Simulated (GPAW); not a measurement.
Wanted: an ASE script for a GPAW 26.7.0 run.

```
Task                : equation of state
Functional          : PBE
Dispersion          : D3
Potentials or basis : GPAW PAW data sets (gpaw-data 1.2.1)
Cutoff              : 600 eV
Basis               : pw
k mesh              : 6 × 6 × 6
Occupations         : fermi-dirac, width 0.05 eV
Spin                : no spin polarisation
Maxiter             : 150
Eos scales          : [0.94, 0.96, 0.98, 1.0, 1.02, 1.04, 1.06]
```

TlCl:

```
Tl Cl
1.0
     3.83400    0.00000    0.00000
     0.00000    3.83400    0.00000
     0.00000    0.00000    3.83400
Tl Cl
1 1
Direct
  0.00000 0.00000 0.00000
  0.50000 0.50000 0.50000
```

The input as run:

run.py

```python
from ase import Atoms
from ase.calculators.mixing import SumCalculator
from ase.eos import EquationOfState
from ase.io import Trajectory
from ase.units import GPa
from dftd3.ase import DFTD3
from gpaw import GPAW, PW

atoms = Atoms(['Tl', 'Cl'],
              cell=[[3.834, 0.0, 0.0],
                    [0.0, 3.834, 0.0],
                    [0.0, 0.0, 3.834]],
              scaled_positions=[[0.0, 0.0, 0.0],
                                [0.5, 0.5, 0.5]],
              pbc=True)

traj = Trajectory('eos.traj', 'w')
volumes, energies = [], []
for x in [0.94, 0.96, 0.98, 1.0, 1.02, 1.04, 1.06]:
    a = atoms.copy()
    a.set_cell(atoms.cell * x**(1 / 3), scale_atoms=True)
    calc = GPAW(mode=PW(600),
                xc='PBE',
                kpts={'size': (6, 6, 6), 'gamma': True},
                occupations={'name': 'fermi-dirac', 'width': 0.05},
                nbands=19,
                convergence={'density': 1e-05, 'energy': 1e-05},
                maxiter=150,
                txt=f'eos-{x:.2f}.txt')
    a.calc = SumCalculator([calc, DFTD3(method='pbe', damping='d3zero')])
    energies.append(a.get_potential_energy())
    volumes.append(a.get_volume())
    p = -a.get_stress()[:3].mean() / GPa
    calc.write(f'eos-{x:.2f}.gpw')
    traj.write(a)
    print(f'{x:.2f} {volumes[-1]:10.4f} A^3 {energies[-1]:14.6f} eV {p:9.3f} GPa', flush=True)

v0, e0, B = EquationOfState(volumes, energies, eos='birchmurnaghan').fit()
print(f'V0 = {v0:.4f} A^3, E0 = {e0:.6f} eV, B0 = {B / GPa:.2f} GPa')
```

Potentials or basis: GPAW PAW data sets (gpaw-data 1.2.1), pw.

Run with:

```console
$ OMP_NUM_THREADS=1 python run.py
```

It gave:

```json
{"Equilibrium volume": "outside the volumes run"}
```

Wall time 76 s on 1 thread of AMD EPYC 7B13 (Zen 3), with other jobs on the host, peak memory 0.24 GiB.
